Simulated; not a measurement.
**TlF: two-dimensional strain map**

The calculation used an electronic-structure code, DFT r2SCAN, scalar-relativistic, plane waves, PAW. The runs took a 500 eV cutoff, a Γ-centred 8×8×8 mesh and Gaussian smearing (0.05 eV). Spin–orbit coupling is left out, which matters for the heavy elements here. No spin polarisation. Energies are free energies at this smearing, counted from the undisturbed cell; pressure is positive in compression.

The undisturbed cell (as given, not relaxed at this level; it stands at 1.5 GPa, and it needn't be the usual structure):

```
Tl F
1.0
     0.00000    2.74750    3.04000
     2.59000    0.00000    3.04000
     2.59000    2.74750    0.00000
Tl F
1 1
Direct
  0.00000 0.00000 0.00000
  0.50000 0.50000 0.50000
```

The cell is strained by p along both x and y and by q along z, fractional coordinates fixed. Points are written (p, q).

Energy above the undisturbed cell in meV/atom (a dash: not computed):

```
 p \ q  -0.030  -0.015  0.000  0.015  0.030
-0.030    45.1    45.1   46.2   48.2   51.0
-0.015    14.2    15.6   17.9   21.1   24.9
 0.000    -6.2    -3.6    0.0    4.3    9.2
 0.015   -17.9   -14.0   -9.2   -3.8    2.1
 0.030   -22.2   -17.1  -11.2   -4.6    2.3
```

Pressure in GPa:

```csv
p \ q,-0.030,-0.015,0.000,0.015,0.030
-0.030,6.5,6.0,5.5,5.1,4.7
-0.015,4.3,3.8,3.3,3.0,2.7
0.000,2.3,1.9,1.5,1.2,0.9
0.015,0.8,0.4,0.0,-0.2,-0.5
0.030,-0.5,-0.9,-1.2,-1.4,-1.6
```

Gap on the k-mesh in eV:

| p \ q | -0.030 | -0.015 | 0.000 | 0.015 | 0.030 |
| --- | --- | --- | --- | --- | --- |
| -0.030 | 1.89 | 1.93 | 1.97 | 2.00 | 2.04 |
| -0.015 | 2.05 | 2.08 | 2.12 | 2.15 | 2.19 |
| 0.000 | 2.19 | 2.22 | 2.26 | 2.29 | 2.32 |
| 0.015 | 2.31 | 2.35 | 2.39 | 2.42 | 2.45 |
| 0.030 | 2.43 | 2.47 | 2.50 | 2.54 | 2.57 |

Cost: 25 of the runs behind this (r2SCAN single point; inputs of 2 atoms) needed 7.6 to 11 s of wall time each (median 8.5 s), on one thread of Arm Neoverse V1. Launch command: `dft run input.yaml --threads 1 --pin off --max-ram 2560MiB --backend cpu --events-out ev --progress --plain --runs-dir out`. The hosts were shared, so the times are rough. The program was a development build.
